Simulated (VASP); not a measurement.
**HfS2: relaxation of cell and atoms with PBE+D4**

HfS2:

```
CELL_PARAMETERS angstrom
3.63966 0.00000 0.00000
-1.81983 3.15204 0.00000
0.00000 0.00000 6.05556
ATOMIC_POSITIONS crystal
Hf 0.00000 0.00000 0.00000
S 0.33333 0.66667 0.23605
S 0.66667 0.33333 0.76395
```

The cell is a database's computed one.

| Item | Value |
| --- | --- |
| Program | VASP 6.6.1 |
| Task | relaxation of cell and atoms |
| Functional | PBE |
| Dispersion | D4 |
| Potentials or basis | VASP PAW PBE potentials, release 64 (Hf_pv, S) |
| Cutoff | 600 eV |
| k mesh | 8 × 8 × 5 |
| Occupations | fermi-dirac, width 0.05 eV |
| Spin | no spin polarisation |
| Further INCAR settings | ALGO = Normal; EDIFF = 1e-06; IBRION = 2; EDIFFG = -0.01; NSW = 60; ISIF = 3 |

```yaml
Relaxed_volume: 22.05 Å³/atom
Relaxed_cell: a = 3.611 Å, b = 3.611 Å, c = 5.856 Å, α = 90.00°, β = 90.00°, γ = 120.00°
Space_group_after_relaxing_to_0.05_Å: P-3m1 (No. 164)
Energy_gained_by_relaxing: 4.7 meV/atom
Ionic_steps: 11
Pressure_after_relaxing: 0.0 GPa
Band_gap_on_the_k_mesh: 1.02 eV, indirect (least direct gap 1.86 eV)
Dispersion_energy_per_atom: -0.275 eV
```

The path:
```tsv
step	energy change (eV)	largest force (eV/Å)	pressure (GPa)	volume (Å³)
1	0.0000	0.1497	-0.57	69.47
2	-0.0042	0.1836	0.24	68.64
3	-0.0044	0.1929	0.44	68.40
4	-0.0066	0.0392	-0.14	68.40
5	-0.0066	0.0281	-0.19	68.40
6	-0.0078	0.0273	-0.18	68.20
7	-0.0110	0.0235	-0.14	67.57
8	-0.0141	0.0156	0.01	66.32
9	-0.0142	0.0138	0.02	66.14
10	-0.0141	0.0257	-0.14	66.14
11	-0.0142	0.0002	-0.04	66.14
```

Final structure:
```
CELL_PARAMETERS angstrom
3.61142 0.00000 0.00000
-1.80571 3.12759 0.00000
0.00000 0.00000 5.85578
ATOMIC_POSITIONS crystal
Hf 0.00000 0.00000 0.00000
S 0.33333 0.66667 0.24766
S 0.66667 0.33333 0.75234
```

Levels at points of the mesh, in eV from the valence-band top:
| k point | band 8 | band 9 | band 10 | band 11 | band 12 | band 13 | band 14 | band 15 |
| --- | --- | --- | --- | --- | --- | --- | --- | --- |
| (0.00, 0.00, 0.00) | -2.79 | -0.09 | -0.09 | 0.00 | 1.96 | 1.96 | 2.53 | 5.35 |
| (0.50, 0.00, 0.00) | -2.59 | -2.49 | -2.04 | -1.35 | 1.15 | 4.07 | 4.13 | 6.23 |

Wall time 120 s on 1 thread of Intel(R) Xeon(R) 6975P-C (Granite Rapids) (shared host), peak memory 0.24 GiB.

Caveat: spin-orbit coupling is left out, which moves the levels of the heavy elements; an odd mesh through Γ misses points on the zone boundary, where band edges often lie. A hybrid or GW would open this gap; PBE tends to underestimate it.
